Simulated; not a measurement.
# ZnSe: a line through a two-coordinate scan

An exercise on one series of results from a longer session: the logs are not shown, and one member is left open.

Program: an electronic-structure code. Level of theory: DFT PBE, scalar-relativistic, plane waves, PAW. These are calculated values, not measurements.

16 further runs of the same task are left out: 16 set aside as unsound or not needed.

## The system as given

Symmetry: F-43m, No. 216, cubic system. The conventional cell has a = 5.732 Å, b = 5.732 Å, c = 5.732 Å, α = 90.00°, β = 90.00°, γ = 90.00°. Zn (site symmetry -43m) is surrounded by 4 Se at 2.48 Å. Around Se (site symmetry -43m) lie 4 Zn at 2.48 Å.

Coordinates:

```cif
data_structure
_symmetry_space_group_name_H-M 'P 1'
_symmetry_Int_Tables_number 1
_cell_length_a 4.0529
_cell_length_b 4.0529
_cell_length_c 4.0529
_cell_angle_alpha 60.000
_cell_angle_beta 60.000
_cell_angle_gamma 60.000
_cell_volume 47.07
loop_
_atom_site_label
_atom_site_type_symbol
_atom_site_fract_x
_atom_site_fract_y
_atom_site_fract_z
_atom_site_occupancy
Zn1 Zn 0.00000 0.00000 0.00000 1
Se1 Se 0.75000 0.75000 0.75000 1
```

## Plan of the line

The energy is mapped over volume and the cell's shape.

First coordinate, volume per atom: 7 values from 21.65 to 25.42 Å³. Second coordinate, c/a of the conventional cell: 7 values from 0.886 to 1.128.

Nothing else is relaxed (symmetry fixes all fractional coordinates). Energies count from the relaxed crystal. Points are written as (first, second).

Set-up of the first run:

The input, input.yaml:

```yaml
crystal:
  lattice:
    - [0.0, 3.0495946722, 2.7030621097]
    - [2.7030621097, 0.0, 2.7030621097]
    - [2.7030621097, 3.0495946722, 0.0]
  atoms:
    - { symbol: Zn, position: [0.0, 0.0, 0.0] }
    - { symbol: Se, position: [0.75, 0.75, 0.75] }
basis:
  ecutwfc: 520.0
kpoints:
  mp_grid: { grid: [10, 10, 10] }
hamiltonian:
  xc: pbe
  pseudopotentials: { kind: paw, paw: { folder: soft_1 } }
scf:
  occupations: { method: gaussian, width: 0.05 }
output:
  forces: true
  stress: true
  eigenvalues: true
```

On the command line:

```bash
> dft run input.yaml --threads 1 --pin off --max-ram 2048MiB --backend cpu --events-out ev --progress --plain --runs-dir out
```

Among the steps run: The run at (22.28 Å³, 1.128); Point (22.91 Å³, 1.128); Grid point (23.54 Å³, 1.128); Grid point (24.16 Å³, 1.128); Grid point (24.79 Å³, 1.128); Point (25.42 Å³, 1.128).

One of the session's tables, all rows but one given; the rest of the session is left out.

It belongs to the step «The line in numbers». 

```
volume per atom (Å³)  energy (meV/atom)  slope (meV/atom per Å³)  pressure (GPa)  band gap on the k-mesh (eV)
               21.65               56.7                    −33.9             5.4                         1.23
               22.28               39.8                    −20.4             3.3                         1.11
               22.91               30.7                     −8.8             1.4                         1.01
               23.54               28.4                      1.2            −0.2                         0.90
               24.16                  ?                        ?               ?                            ?
               24.79               40.5                     17.3            −2.8                         0.71
               25.42               53.4                     23.7            −3.8                         0.63
```

**Question.** Estimate the row for volume per atom (Å³) = 24.16.

Worked estimate for «energy (meV/atom)». A straight line through the neighbours (23.54, 28.4) and (24.79, 40.5) gives 28.4 + (40.5 − 28.4) × (24.16 − 23.54) / (24.79 − 23.54) = 34.4; a parabola fitted to 4 rows on both sides gives 31.9.

As computed: energy (meV/atom): 32.0; slope (meV/atom per Å³): 9.9; pressure (GPa): −1.6; band gap on the k-mesh (eV): 0.81. In «energy (meV/atom)» the line misses by +2.4 and the parabola by -0.1.

Energies count from the relaxed crystal. Rows without a step come from runs not printed here or follow by symmetry.

In words: The lowest point of the line is at 23.54 Å³, 28.4 meV/atom from the zero. V·d²E/dV² there is about 57 GPa, a bulk modulus under this line's constraint. The highest point computed, at 21.65 Å³, lies 28.3 meV/atom above the lowest.

Time and hardware: 8 timed runs behind this (inputs of 2 atoms) took 22 s to 19 min of wall time each (median 26 s), on one thread of Arm Neoverse N1. The hosts were shared with other jobs. The program was a development build.
